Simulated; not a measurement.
NbH$_{2}$: course of a relaxation

Computed with DFT PBE, scalar-relativistic, plane waves, PAW. (420 eV cutoff, 16×16×16 k-mesh, Gaussian smearing of 0.10 eV, no spin polarisation)

What was changed: relaxed at 20 GPa.

Other phases may be more stable at this pressure.

Input:

```yaml
crystal:
  lattice:
    - [0.0, 2.2094070252, 2.2094070252]
    - [2.2094070252, 0.0, 2.2094070252]
    - [2.2094070252, 2.2094070252, 0.0]
  atoms:
    - { symbol: Nb, position: [0.0, 0.0, 0.0] }
    - { symbol: H, position: [0.25, 0.25, 0.25] }
    - { symbol: H, position: [0.75, 0.75, 0.75] }
basis:
  ecutwfc: 420
kpoints:
  mp_grid: { grid: [16, 16, 16] }
hamiltonian:
  xc: pbe
scf:
  occupations: { method: gaussian, width: 0.1 }
output:
  forces: true
  stress: true
  eigenvalues: true
relax:
  adjacent_minimum: "off"
  f_tol: 0.008
  max_steps: 50
  cell: { stress_tol: 0.08, p_target: 20.0 }
```

F is the free energy. Steps run on the plane waves of an earlier cell, but the last one, and at times one on the way, on a freshly chosen basis, so a repeated geometry can differ a little in energy. The relaxation lowers the enthalpy F + PV at the target pressure, so F itself can rise.

Steps:

| step | F − F(1) (eV) | largest force component (eV/Å) | V (Å³/atom) | P (GPa) |
| --- | --- | --- | --- | --- |
| 1 | 0.0000 | 0.000 | 7.190 | 20.40 |
| 2 | -0.0103 | 0.000 | 7.218 | 19.40 |
| 3 | -0.0042 | 0.000 | 7.201 | 20.00 |
| 4 | -0.0042 | 0.000 | 7.201 | 20.00 |

Relaxed structure:

```yaml
crystal:
  lattice:
    - [0.00000, 2.21055, 2.21055]
    - [2.21055, 0.00000, 2.21055]
    - [2.21055, 2.21055, 0.00000]
  atoms:
    - { symbol: Nb, position: [0.00000, 0.00000, 0.00000] }
    - { symbol: H, position: [0.25000, 0.25000, 0.25000] }
    - { symbol: H, position: [0.75000, 0.75000, 0.75000] }
```

Symmetry: Fm-3m, No. 225, cubic system. Conventional cell: a = 4.421 Å, b = 4.421 Å, c = 4.421 Å, α = 90.00°, β = 90.00°, γ = 90.00°. Around Nb (site symmetry m-3m) lie 8 H at 1.91 Å. Around H (site symmetry -43m) lie 4 Nb at 1.91 Å.

The run converged. The run took roughly 11 core-seconds.